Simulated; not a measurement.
Input and command of a plane-wave DFT calculation:

```yaml
crystal:
  lattice:
    - [7.1949025124, 0.0, 0.0]
    - [-3.5974512562, 6.2309683535, 0.0]
    - [0.0, 0.0, 27.3177666268]
  atoms:
    - { symbol: O, position: [0.5, 0.5, 0.2928497088] }
    - { symbol: O, position: [0.5, 0.0, 0.2928497088] }
    - { symbol: O, position: [0.0, 0.5, 0.2928497088] }
    - { symbol: O, position: [0.0, 0.0, 0.2928497088] }
    - { symbol: Zr, position: [0.3333333333, 0.1666666667, 0.3197306274] }
    - { symbol: Zr, position: [0.3333333333, 0.6666666667, 0.3197306274] }
    - { symbol: Zr, position: [0.8333333333, 0.1666666667, 0.3197306274] }
    - { symbol: Zr, position: [0.8333333333, 0.6666666667, 0.3197306274] }
    - { symbol: O, position: [0.6666666667, 0.3333333333, 0.346611546] }
    - { symbol: O, position: [0.6666666667, 0.8333333333, 0.346611546] }
    - { symbol: O, position: [0.1666666667, 0.3333333333, 0.346611546] }
    - { symbol: O, position: [0.1666666667, 0.8333333333, 0.346611546] }
    - { symbol: O, position: [0.8333333333, 0.6666666667, 0.4003733834] }
    - { symbol: O, position: [0.8333333333, 0.1666666667, 0.4003733834] }
    - { symbol: O, position: [0.3333333333, 0.6666666667, 0.4003733834] }
    - { symbol: O, position: [0.3333333333, 0.1666666667, 0.4003733834] }
    - { symbol: Zr, position: [0.6666666667, 0.3333333333, 0.4270032871] }
    - { symbol: Zr, position: [0.6666666667, 0.8333333333, 0.4270032871] }
    - { symbol: Zr, position: [0.1666666667, 0.3333333333, 0.4270032871] }
    - { symbol: Zr, position: [0.1666666667, 0.8333333333, 0.4270032871] }
    - { symbol: O, position: [0.0, 0.5, 0.454331306] }
    - { symbol: O, position: [0.0, 0.0, 0.454331306] }
    - { symbol: O, position: [0.5, 0.5, 0.454331306] }
    - { symbol: O, position: [0.5, 0.0, 0.454331306] }
    - { symbol: O, position: [0.1666666667, 0.8333333333, 0.5061652925] }
    - { symbol: O, position: [0.1666666667, 0.3333333333, 0.5061652925] }
    - { symbol: O, position: [0.6666666667, 0.8333333333, 0.5061652925] }
    - { symbol: O, position: [0.6666666667, 0.3333333333, 0.5061652925] }
    - { symbol: Zr, position: [0.0, 0.5, 0.5332221004] }
    - { symbol: Zr, position: [0.0, 0.0, 0.5332221004] }
    - { symbol: Zr, position: [0.5, 0.5, 0.5332221004] }
    - { symbol: Zr, position: [0.5, 0.0, 0.5332221004] }
    - { symbol: O, position: [0.3333333333, 0.6666666667, 0.5624682668] }
    - { symbol: O, position: [0.3333333333, 0.1666666667, 0.5624682668] }
    - { symbol: O, position: [0.8333333333, 0.6666666667, 0.5624682668] }
    - { symbol: O, position: [0.8333333333, 0.1666666667, 0.5624682668] }
    - { symbol: Ru, position: [0.8179992796, -0.0345993807, 0.6886608669] }
    - { symbol: O, position: [1.0415481728, 0.0638953859, 0.724798521] }
    - { symbol: O, position: [0.8333333333, 0.1666666667, 0.6525195522] }
    - { symbol: O, position: [0.5944503865, -0.1330941472, 0.724798521] }
    - { symbol: O, position: [0.802665226, -0.235865428, 0.6525195522] }
basis:
  ecutwfc: 420
kpoints:
  mp_grid: { grid: [3, 3, 1] }
hamiltonian:
  xc: pbe
  dispersion: d3bj
scf:
  occupations: { method: gaussian, width: 0.05 }
output:
  forces: true
  eigenvalues: true
relax:
  adjacent_minimum: "off"
  f_tol: 0.04
  max_steps: 100
  constraints: [{ sites: [0, 1, 2, 3, 4, 5, 6, 7, 8, 9, 10, 11, 12, 13, 14, 15] }]
efield:
  axis: 3
  dipole_correction: true
  ramp_width: 0.04
```

```bash
dft run input.yaml --threads 8 --pin off --max-ram 20480MiB --backend cpu --events-out ev --progress --plain --runs-dir out
```

Processor: Intel(R) Xeon(R) 6975P-C (Granite Rapids), 8 threads, on a host shared with other jobs.

Estimate time, memory and problem size.

About 8.6 min on 8 threads of Intel(R) Xeon(R) 6975P-C (Granite Rapids), with other jobs on the host, peak memory 5.3 GiB. It solves 205 bands at 5 k points (the mesh reduced by symmetry) with about 23839 plane waves, in 335 SCF iterations over 38 ionic steps.
